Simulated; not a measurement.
Input and command of a calculation (plane waves; scalar-relativistic PAW potentials unless the input names others):

```yaml
crystal:
  lattice:
    - [0.0, 1.50713256, 1.38656196]
    - [1.50713256, 0.0, 1.38656196]
    - [1.50713256, 1.50713256, 0.0]
  atoms:
    - { symbol: Be, position: [0.0, 0.0, 0.0] }
    - { symbol: Te, position: [0.75, 0.75, 0.75] }
basis:
  ecutwfc: 420
kpoints:
  mp_grid: { grid: [10, 10, 10] }
hamiltonian:
  xc: lda
scf:
  occupations: { method: gaussian, width: 0.05 }
  max_iter: 60
output:
  forces: true
  eigenvalues: true
  stress: true
```

```bash
dft run input.yaml --threads 1 --pin off --max-ram 1228MiB --backend cpu --events-out ev --progress --plain --runs-dir out
```

Abridged log:
```
Pseudopotentials: kind: paw
Pseudopotential: Be, paw, valence charge 2, recommended cutoff 420 eV (normal)
Pseudopotential: Te, paw, valence charge 16, recommended cutoff 420 eV (normal)
Functional definition: SPW92
Crystal: 2 atoms, lattice volume = 6.299 Å³
Basis set: ecut = 420 eV, 129 PW (Γ)
Bands: 13, of which v1, the nominal top of the filled ones, is band 9 counted from 1 (8 counted from 0)
Symmetry: 8 space group operations
Space group: I-4m2 (ITA 119), of the structure as read, at distance tolerance 1.8e-5 Å
k-points: 102 of 1000 (time reversal used)
Initial density: superposition of atomic densities (neutral atoms: chi_scale 0, normalization atom), corrected by the library's trained network
Initial wavefunctions: pseudopotential atomic-orbital guess
Functional: x = slater, c = lda
SCF iter   1: F=—  HF=-7149.338098 eV  |F-HF|=—  |Δ(HF+E_count)|=         —  Δρ=3.93e0  dr2=6.00e2  ethr=1.77e-3  ⟨swp⟩=16.9  Hψ=17745  notcnv=0
SCF iter   2: F=—  HF=-6844.055668 eV  |F-HF|=—  |Δ(HF+E_count)|=    3.05e2  Δρ=1.46e0  dr2=7.50e1  ethr=1.77e-3  ⟨swp⟩=10.8  Hψ=8586  notcnv=0  defer=10
SCF iter   3: F=—  HF=-6804.867701 eV  |F-HF|=—  |Δ(HF+E_count)|=    3.92e1  Δρ=1.75e-1  dr2=7.58e-1  ethr=1.77e-3  ⟨swp⟩=11.1  Hψ=8251  notcnv=0  defer=38
SCF iter   4: F=—  HF=-6804.115266 eV  |F-HF|=—  |Δ(HF+E_count)|=   7.52e-1  Δρ=8.71e-2  dr2=2.69e-1  ethr=1.77e-3  ⟨swp⟩=6.7  Hψ=5211  notcnv=0  defer=19
SCF iter   5: F=—  HF=-6804.005245 eV  |F-HF|=—  |Δ(HF+E_count)|=   1.10e-1  Δρ=2.16e-2  dr2=1.67e-2  ethr=1.50e-3  ⟨swp⟩=4.0  Hψ=2672  notcnv=0  defer=10
SCF iter   6: F=—  HF=-6803.998535 eV  |F-HF|=—  |Δ(HF+E_count)|=   6.71e-3  Δρ=2.32e-3  dr2=1.33e-4  ethr=9.30e-5  ⟨swp⟩=5.9  Hψ=3742  notcnv=0  defer=15
SCF iter   7: F=—  HF=-6803.998682 eV  |F-HF|=—  |Δ(HF+E_count)|=   1.47e-4  Δρ=3.10e-4  dr2=2.81e-6  ethr=7.41e-7  ⟨swp⟩=4.9  Hψ=2689  notcnv=0  defer=9
SCF iter   8: F=—  HF=-6803.998679 eV  |F-HF|=—  |Δ(HF+E_count)|=   2.45e-6  Δρ=2.20e-5  dr2=1.75e-8  ethr=5.56e-10  ⟨swp⟩=17.1  Hψ=17468  notcnv=0
SCF iter   9: F=-6803.998679 eV  HF=-6803.998679 eV  |F-HF|=6.91e-11  |Δ(HF+E_count)|=   1.01e-8  Δρ=1.28e-6  dr2=5.14e-11  ethr=9.73e-11  ⟨swp⟩=6.1  Hψ=6239  notcnv=0
SCF 1 converged in 9 iterations: F = -6803.998679 eV  dr2 = 5.14e-11
SCF converged after 9 iterations
Free energy (F): -6803.998679 eV
Harris-Foulkes:  -6803.998679 eV  (|F-HF|=6.91e-11)
Internal energy: -6803.998272 eV  (E = F + TS)
E sigma→0 (E₀):  -6803.998476 eV
Entropy (-TS):   -0.000407 eV (-0.203 meV/atom)
Fermi energy:    70.710528 eV
--- Forces (eV/Å), atoms counted from 1 ---
  atom   1  Be     0.00000000     0.00000000     0.00000000
  atom   2  Te     0.00000000     0.00000000     0.00000000
--- Stress (GPa, compression-positive) ---
     5019.283040       0.000000       0.000000
        0.000000    5019.283040       0.000000
        0.000000       0.000000    4653.738914
  P = ⅓ Tr σ = 4897.4350 GPa (48974.350 kbar)
```

**Question.** The run was meant for a cell not far from equilibrium. Find the fault.

**Answer.** The fault is a lattice far too small (lattice vectors times 0.529). Setting it back cures it. The run converged all the same, with an energy at zero smearing 56.1 eV/atom above the reference's, pressure 4897.43 GPa, largest force 0.000 eV/Å, no gap on the mesh, so convergence alone doesn't show that an input is right. A reference run of the cell with lattice vectors 0.0000 2.8481 2.6202; 2.8481 0.0000 2.6202; 2.8481 2.8481 0.0000 Å and the atoms in their places converged with pressure 0.44 GPa, largest force 0.000 eV/Å, gap on the mesh 1.15 eV.

Run times: 3 timed runs behind this (inputs of 2 atoms) took 1.4 to 1.9 s of wall time each, on one thread (processor not recorded). The program was a development build.
